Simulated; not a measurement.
## YS: the effect of functional

The system is YS.

```xyz
2
Lattice="0.0000 2.7437 2.7437 2.7437 0.0000 2.7437 2.7437 2.7437 0.0000" Properties=species:S:1:pos:R:3 pbc="T T T"
Y     2.7437    2.7437    2.7437
S     0.0000    0.0000    0.0000
```

Alike in all runs:

```yaml
Program: an electronic-structure code
Task: band structure
Potentials_or_basis: all-electron LAPW, scalar-relativistic
Basis_error_allowed: 0.001 eV/atom
k_mesh: 8 × 8 × 8
Occupations: fermi-dirac, width 0.05 eV
Spin: no spin polarisation
```

```csv
functional,cutoff,pressure (GPa)
PBEsol,192 eV (chosen from the basis error),-1.4
LDA,191 eV (chosen from the basis error),-3.8
r2SCAN,192 eV (chosen from the basis error),?
```

Question: What does the run with functional r2SCAN give?

Answer: Pressure 2.3 GPa.

Runs at the PBE level aren't shown here.

Timing: 3 timed runs behind this (inputs of 2 atoms) needed 8.5 to 11 s of wall time each, on one thread of Arm Neoverse V2. The hosts were shared with other jobs. The program was a development build.
